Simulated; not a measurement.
# MnSe: the effect of starting spin order

MnSe:

```xyz
2
Lattice="0.0000 2.7343 2.7343 2.7343 0.0000 2.7343 2.7343 2.7343 0.0000" Properties=species:S:1:pos:R:3 pbc="T T T"
Se    2.7343    2.7343    2.7343
Mn    0.0000    0.0000    0.0000
```

The cell is a database's computed one.

Alike in all runs:

- Program: an electronic-structure code
- Task: single point
- Functional: PBEsol
- Potentials or basis: built-in PAW
- Cutoff: 420 eV (not typed: the program's choice for these potentials)
- k mesh: 8 × 8 × 8
- Occupations: fermi-dirac, width 0.05 eV

```tsv
starting spin order	spin	starting moments	energy over the lowest run (meV/atom)	final net moment (μB)	final largest site moment (μB)
spin off	no spin polarisation	-	?	?	?
fm	collinear spin, ferromagnetic start	[0.0, 4.0] μB	0.0	4.69	4.26
random	collinear spin, random start	[0.0, 0.34] μB	0.0	4.69	4.26
ferromagnetic start, larger moments	collinear spin, ferromagnetic start	[0.0, 5.5] μB	0.0	4.69	4.26
```

Problem. What does the run with starting spin order spin off give?

Solution. Energy over the lowest run 1151.2 meV/atom; final net moment 0.00 μB; final largest site moment 0.00 μB.

Caveats: a cell with one magnetic atom can't hold antiferromagnetic order, which such compounds often take (some runs).

Cost: 4 timed runs behind this (PBEsol single point; inputs of 2 atoms) needed 1.2 to 2.8 s of wall time each, on 2 threads of AMD EPYC 7R13 (Zen 3). Launch command: `dft run input.yaml --threads 2 --pin off --max-ram 5632MiB --backend cpu --events-out ev --progress --plain --runs-dir out`. The hosts were shared, and the program was a development build.
